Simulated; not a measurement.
# TaC (Fm-3m): further runs

The runs below take TaC through single point, with PBE.

All numbers are computed with an electronic-structure code; they aren't measurements. Logs are shortened: lines on timing, memory, paths and dates and some standing lists are left out, and cuts for length are marked.

## 1. Starting point

It takes space group Fm-3m (No. 225, cubic). Conventional cell: a = 4.446 Å, b = 4.446 Å, c = 4.446 Å, α = 90.00°, β = 90.00°, γ = 90.00°. Around Ta (site symmetry m-3m) lie 6 C at 2.22 Å. C (site symmetry m-3m) is surrounded by 6 Ta at 2.22 Å.

## 2. Single point, PBE

input.yaml reads:

```yaml
crystal:
  lattice:
    - [0.0, 2.223, 2.223]
    - [2.223, 0.0, 2.223]
    - [2.223, 2.223, 0.0]
  atoms:
    - { symbol: Ta, position: [0.0, 0.0, 0.0] }
    - { symbol: C, position: [0.5, 0.5, 0.5] }
hamiltonian:
  xc: pbe
  pseudopotentials: { kind: paw }
kpoints:
  mp_grid: { grid: [10, 10, 10] }
scf:
  occupations: { method: gaussian, width: 0.013 }
output:
  forces: true
  stress: true
  eigenvalues: true
```

Potentials or basis: built-in PAW.

Launch:

```console
dft run input.yaml --threads 2 --pin off --max-ram 5632MiB --backend cpu --events-out ev --progress --plain --runs-dir out
```

Standard output:

```text
Warning: RAYON_NUM_THREADS=2 ignored (pool sized by the plan → 2); use --threads N
Engine: dft, x86_64-unknown-linux-gnu
Pseudopotentials: kind: paw
Pseudopotential: Ta, paw, valence charge 13, recommended cutoff 420 eV (normal), Ta.paw
Pseudopotential: C, paw, valence charge 4, recommended cutoff 420 eV (normal), C.paw
Functional definition: PBE
  parameter kappa = 0.804
  parameter beta = 0.06672455060314922
  exchange = pbe_x(kappa = kappa, mu = beta*pi^2/3)
  correlation = pbe_c(beta = beta)
Crystal: 2 atoms, lattice volume = 21.971 Å³
Basis set: ecut = 420 eV, 411 PW (Γ), exchange–correlation on 48×48×48 points (8 copies of the dense FFT grid, shifted against one another)
Bands: 13, of which v1, the nominal top of the filled ones, is band 9 counted from 1 (8 counted from 0)
Symmetry: 48 space group operations
Space group: Fm-3m (ITA 225), of the structure as read, at distance tolerance 2.8e-5 Å
k-points: 47 of 1000
Non-local potential: Ta, projectors of the file, l = 0: 3, l = 1: 2, l = 2: 2, l = 3: 1
Non-local potential: C, projectors of the file, l = 0: 2, l = 1: 2, l = 2: 1
PAW form: soft (Blöchl's): semilocal exchange-correlation on the pseudo side does not see the compensation charge
PAW one-centre angular grid: Ta, 590 points (default); XC on 64 Gauss nodes
PAW one-centre angular grid: C, 110 points (default); XC on 64 Gauss nodes
Initial density: superposition of atomic densities (neutral atoms: chi_scale 0, normalization atom), corrected by the library's trained network
Initial wavefunctions: pseudopotential atomic-orbital guess
Functional: x = pbe(κ = 0.804, μ = 0.2195149727645171), c = pbe(β = 0.06672455060314922)
SCF iter   1: F=—  HF=-10184.386629 eV  |F-HF|=—  |Δ(HF+E_count)|=         —  Δρ=1.77e-3  dr2=3.40e-4  ethr=1.77e-3  ⟨swp⟩=6.1  Hψ=3254  notcnv=0
preconditioner: auto → none  [insulator: Δε(μ)=0.192 eV  Ē_g=10.391 eV  σ=0.013 eV  W_gap=0.62  n_scr=8 (ndim 8)  ℏωp=23.8 eV  f_vac=0.000  D(μ)=1.32/eV (n_scr^D=14)  ε∞_Penn≈6.2]
SCF iter   2: F=—  HF=-10184.386966 eV  |F-HF|=—  |Δ(HF+E_count)|=   3.38e-4  Δρ=9.39e-4  dr2=8.03e-5  ethr=2.00e-6  ⟨swp⟩=2.3  Hψ=1523  notcnv=0  defer=9
SCF iter   3: F=—  HF=-10184.387053 eV  |F-HF|=—  |Δ(HF+E_count)|=   8.66e-5  Δρ=1.68e-4  dr2=2.40e-6  ethr=4.72e-7  ⟨swp⟩=2.0  Hψ=804  notcnv=0  defer=9
SCF iter   4: F=—  HF=-10184.387052 eV  |F-HF|=—  |Δ(HF+E_count)|=   8.68e-7  Δρ=5.68e-5  dr2=2.07e-7  ethr=1.41e-8  ⟨swp⟩=2.4  Hψ=990  notcnv=0  defer=9
iter 5 did not close the SCF: its close was put off for the readings that it lacked (scf_convergence_deferred on its scf_iter line)
SCF iter   5: F=-10184.387052 eV  HF=-10184.387052 eV  |F-HF|=4.18e-11  |Δ(HF+E_count)|=   3.51e-8  Δρ=6.61e-6  dr2=2.62e-9  ethr=1.22e-9  ⟨swp⟩=2.1  Hψ=990  notcnv=0  defer=9
SCF iter   6: F=-10184.387052 eV  HF=-10184.387052 eV  |F-HF|=9.09e-12  |Δ(HF+E_count)|=  2.98e-10  Δρ=1.33e-7  dr2=1.15e-12  ethr=1.54e-11  ⟨swp⟩=2.2  Hψ=2065  notcnv=0
SCF 1 converged in 6 iterations: F = -10184.387052 eV  dr2 = 1.15e-12
SCF converged after 6 iterations
Free energy (F): -10184.387052 eV
Harris-Foulkes:  -10184.387052 eV  (|F-HF|=9.09e-12)
Internal energy: -10184.386941 eV  (E = F + TS)
E sigma→0 (E₀):  -10184.386996 eV
Entropy (-TS):   -0.000112 eV (-0.056 meV/atom)
Fermi energy:    20.078354 eV
--- Per-component energies (eV) ---
  E_band       = -62.008208
  E_kinetic    = 457.759995
  E_local      = -548.834126  (includes V_loc(G=0)·N_el)
  E_nonlocal   = 41.115534
  E_hartree    = 187.089517
  E_xc         = -268.375153
  E_vxc        = -266.105299  (∫ρ·V_xc dr)
  E_paw        = -8496.044824  (= ΣΔE_a)
  E_vpaw       = -120.123499  (= ΣTr[D̂ρ^β])
  E_aug_tail   = 0.000142  (compensation charges beyond the density's cutoff)
  E_ewald      = -1557.098026
  E_smearing   = -0.000112  (= −TS)
  E_closure    = 0.000000  (closes the sum)
  Σ components = -10184.387052   (vs F -10184.387052, Δ=0.00e0)
--- Forces (eV/Å), atoms counted from 1 ---
  atom   1  Ta    -0.00000000     0.00000000     0.00000000
  atom   2  C      0.00000000    -0.00000000    -0.00000000
  max |Σ_I F_I| component: 3.35e-30 eV/Å
--- Stress (GPa, compression-positive) ---
        6.603841      -0.000000       0.000000
       -0.000000       6.603841       0.000000
        0.000000       0.000000       6.603841
  P = ⅓ Tr σ = 6.6038 GPa (66.038 kbar)
--- Band table (eV; the first three rows and the last of 47) ---
  k-point 0: bands = ["-48.5658", "-14.8360", "-14.8360", "-14.8360", "5.3130", "18.8190", "18.8190", "18.8190", "19.6575", "19.6575", "19.6575", "20.8330", "20.8330"]
  k-point 1: bands = ["-48.5613", "-14.9103", "-14.8435", "-14.8435", "5.5936", "17.6046", "18.0494", "18.0494", "19.3666", "19.3666", "20.2995", "22.4537", "22.4537"]
  k-point 2: bands = ["-48.5493", "-15.1000", "-14.8627", "-14.8627", "6.3811", "15.8077", "16.6263", "16.6263", "20.0754", "20.0754", "20.8752", "24.7747", "24.7747"]
  k-point 46: bands = ["-48.5019", "-15.3533", "-15.2310", "-15.1016", "8.1953", "15.1124", "15.1413", "15.2003", "20.8317", "22.6798", "24.3219", "25.0418", "26.7151"]
```

Wall time 0.4 s (2 threads of Intel Xeon 6975P-C (Granite Rapids), shared host); peak memory 0.33 GiB.

What came out:

- Free energy: -10184.3871 eV
- Pressure: 6.6 GPa
- Band gap on the k mesh: none (metal or under the smearing width)

Caveat: the pressure holds a Pulay correction of +0.3 GPa for the finite cutoff.

## 3. Single point, PBE

Changes to input.yaml since step 2:

```diff
@@ -14,3 +14,3 @@
 scf:
-  occupations: { method: gaussian, width: 0.013 }
+  occupations: { method: gaussian, width: 0.014 }
 output:
```

Potentials or basis: built-in PAW.

Launch:

```console
dft run input.yaml --threads 2 --pin off --max-ram 5632MiB --backend cpu --events-out ev --progress --plain --runs-dir out
```

Standard output:

```text
Warning: RAYON_NUM_THREADS=2 ignored (pool sized by the plan → 2); use --threads N
Engine: dft, x86_64-unknown-linux-gnu
Pseudopotentials: kind: paw
Pseudopotential: Ta, paw, valence charge 13, recommended cutoff 420 eV (normal), Ta.paw
Pseudopotential: C, paw, valence charge 4, recommended cutoff 420 eV (normal), C.paw
Functional definition: PBE
  parameter kappa = 0.804
  parameter beta = 0.06672455060314922
  exchange = pbe_x(kappa = kappa, mu = beta*pi^2/3)
  correlation = pbe_c(beta = beta)
Crystal: 2 atoms, lattice volume = 21.971 Å³
Basis set: ecut = 420 eV, 411 PW (Γ), exchange–correlation on 48×48×48 points (8 copies of the dense FFT grid, shifted against one another)
Bands: 13, of which v1, the nominal top of the filled ones, is band 9 counted from 1 (8 counted from 0)
Symmetry: 48 space group operations
Space group: Fm-3m (ITA 225), of the structure as read, at distance tolerance 2.8e-5 Å
k-points: 47 of 1000
Non-local potential: Ta, projectors of the file, l = 0: 3, l = 1: 2, l = 2: 2, l = 3: 1
Non-local potential: C, projectors of the file, l = 0: 2, l = 1: 2, l = 2: 1
PAW form: soft (Blöchl's): semilocal exchange-correlation on the pseudo side does not see the compensation charge
PAW one-centre angular grid: Ta, 590 points (default); XC on 64 Gauss nodes
PAW one-centre angular grid: C, 110 points (default); XC on 64 Gauss nodes
Initial density: superposition of atomic densities (neutral atoms: chi_scale 0, normalization atom), corrected by the library's trained network
Initial wavefunctions: pseudopotential atomic-orbital guess
Functional: x = pbe(κ = 0.804, μ = 0.2195149727645171), c = pbe(β = 0.06672455060314922)
SCF iter   1: F=—  HF=-10184.386637 eV  |F-HF|=—  |Δ(HF+E_count)|=         —  Δρ=1.77e-3  dr2=3.40e-4  ethr=1.77e-3  ⟨swp⟩=6.1  Hψ=3254  notcnv=0
preconditioner: auto → none  [insulator: Δε(μ)=0.192 eV  Ē_g=10.391 eV  σ=0.014 eV  W_gap=0.62  n_scr=8 (ndim 8)  ℏωp=23.8 eV  f_vac=0.000  D(μ)=1.23/eV (n_scr^D=14)  ε∞_Penn≈6.2]
SCF iter   2: F=—  HF=-10184.386975 eV  |F-HF|=—  |Δ(HF+E_count)|=   3.38e-4  Δρ=9.39e-4  dr2=8.03e-5  ethr=2.00e-6  ⟨swp⟩=2.3  Hψ=1520  notcnv=0  defer=9
SCF iter   3: F=—  HF=-10184.387062 eV  |F-HF|=—  |Δ(HF+E_count)|=   8.66e-5  Δρ=1.68e-4  dr2=2.40e-6  ethr=4.72e-7  ⟨swp⟩=2.0  Hψ=805  notcnv=0  defer=9
SCF iter   4: F=—  HF=-10184.387061 eV  |F-HF|=—  |Δ(HF+E_count)|=   8.68e-7  Δρ=5.68e-5  dr2=2.07e-7  ethr=1.41e-8  ⟨swp⟩=2.4  Hψ=991  notcnv=0  defer=9
iter 5 did not close the SCF: its close was put off for the readings that it lacked (scf_convergence_deferred on its scf_iter line)
SCF iter   5: F=-10184.387061 eV  HF=-10184.387061 eV  |F-HF|=4.00e-11  |Δ(HF+E_count)|=   3.51e-8  Δρ=6.61e-6  dr2=2.62e-9  ethr=1.22e-9  ⟨swp⟩=2.1  Hψ=990  notcnv=0  defer=9
SCF iter   6: F=-10184.387061 eV  HF=-10184.387061 eV  |F-HF|=3.64e-12  |Δ(HF+E_count)|=  2.53e-10  Δρ=1.33e-7  dr2=1.16e-12  ethr=1.54e-11  ⟨swp⟩=2.2  Hψ=2065  notcnv=0
SCF 1 converged in 6 iterations: F = -10184.387061 eV  dr2 = 1.16e-12
SCF converged after 6 iterations
Free energy (F): -10184.387061 eV
Harris-Foulkes:  -10184.387061 eV  (|F-HF|=3.64e-12)
Internal energy: -10184.386941 eV  (E = F + TS)
E sigma→0 (E₀):  -10184.387001 eV
Entropy (-TS):   -0.000120 eV (-0.060 meV/atom)
Fermi energy:    20.078579 eV
--- Per-component energies (eV) ---
  E_band       = -62.008208
  E_kinetic    = 457.759995
  E_local      = -548.834126  (includes V_loc(G=0)·N_el)
  E_nonlocal   = 41.115534
  E_hartree    = 187.089517
  E_xc         = -268.375153
  E_vxc        = -266.105299  (∫ρ·V_xc dr)
  E_paw        = -8496.044824  (= ΣΔE_a)
  E_vpaw       = -120.123499  (= ΣTr[D̂ρ^β])
  E_aug_tail   = 0.000142  (compensation charges beyond the density's cutoff)
  E_ewald      = -1557.098026
  E_smearing   = -0.000120  (= −TS)
  E_closure    = 0.000000  (closes the sum)
  Σ components = -10184.387061   (vs F -10184.387061, Δ=0.00e0)
--- Forces (eV/Å), atoms counted from 1 ---
  atom   1  Ta    -0.00000000     0.00000000    -0.00000000
  atom   2  C      0.00000000     0.00000000     0.00000000
  max |Σ_I F_I| component: 4.11e-31 eV/Å
--- Stress (GPa, compression-positive) ---
        6.603841      -0.000000       0.000000
       -0.000000       6.603841       0.000000
        0.000000      -0.000000       6.603841
  P = ⅓ Tr σ = 6.6038 GPa (66.038 kbar)
--- Band table (eV; the first three rows and the last of 47) ---
  k-point 0: bands = ["-48.5658", "-14.8360", "-14.8360", "-14.8360", "5.3130", "18.8190", "18.8190", "18.8190", "19.6575", "19.6575", "19.6575", "20.8330", "20.8330"]
  k-point 1: bands = ["-48.5613", "-14.9103", "-14.8435", "-14.8435", "5.5936", "17.6046", "18.0494", "18.0494", "19.3666", "19.3666", "20.2995", "22.4537", "22.4537"]
  k-point 2: bands = ["-48.5493", "-15.1000", "-14.8627", "-14.8627", "6.3811", "15.8077", "16.6263", "16.6263", "20.0754", "20.0754", "20.8752", "24.7747", "24.7747"]
  k-point 46: bands = ["-48.5019", "-15.3533", "-15.2310", "-15.1016", "8.1953", "15.1124", "15.1413", "15.2003", "20.8317", "22.6798", "24.3219", "25.0418", "26.7151"]
```

Run time: 0.4 s. Hardware: 2 threads of Intel Xeon 6975P-C (Granite Rapids), shared host; peak memory 0.34 GiB.

What came out:

```yaml
Free_energy: -10184.3871 eV
Pressure: 6.6 GPa
Band_gap_on_the_k_mesh: none (metal or under the smearing width)
```

Caveat: the pressure holds a Pulay correction of +0.3 GPa for the finite cutoff.
